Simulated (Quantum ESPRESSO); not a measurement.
**CsI in Quantum ESPRESSO: convergence with density cutoff**

The system is CsI.

```
Cs I
1.0
     4.56670    0.00000    0.00000
     0.00000    4.56670    0.00000
     0.00000    0.00000    4.56670
Cs I
1 1
Direct
  0.99767 0.00052 0.99670
  0.49700 0.49599 0.50135
```

The cell isn't the ideal one: atoms moved at random, drawn with an rms of 0.02 Å.

| Item | Value |
| --- | --- |
| Program | Quantum ESPRESSO 7.5 |
| Task | single point |
| Functional | PBE |
| Potentials or basis | SSSP 1.3 efficiency PBE |
| Cutoff | 748 eV |
| Density cutoff | 2993 eV |
| k mesh | 6 × 6 × 6 |
| Occupations | gaussian, width 0.136 eV |
| Spin | no spin polarisation |

These are the settings of the first run; the series varies density cutoff, with any setting tied to it.

Hardware: 1 thread of Arm Neoverse V2, with other jobs on the host.

| density cutoff | energy less the tightest run, at zero smearing (meV/atom) | SCF cycles | CPU time (s) | peak memory (GiB) |
| --- | --- | --- | --- | --- |
| 220 Ry | -0.03 | 7 | 77 | 0.27 |
| 275 Ry | -0.09 | 7 | 78 | 0.32 |
| 330 Ry | -0.07 | 7 | 79 | 0.36 |
| 385 Ry | -0.02 | 7 | 81 | 0.41 |
| 440 Ry | -0.02 | 7 | 83 | 0.48 |
| 550 Ry | 0.00 | 7 | 85 | 0.62 |
| 660 Ry | 0.00 | 7 | 89 | 0.73 |
| 880 Ry | 0.00 | 8 | 110 | 1.1 |

Against the tightest run, the energy stays within 1 meV/atom from 220 Ry on. The tightest run that finished is the yardstick and may itself not be fully converged.
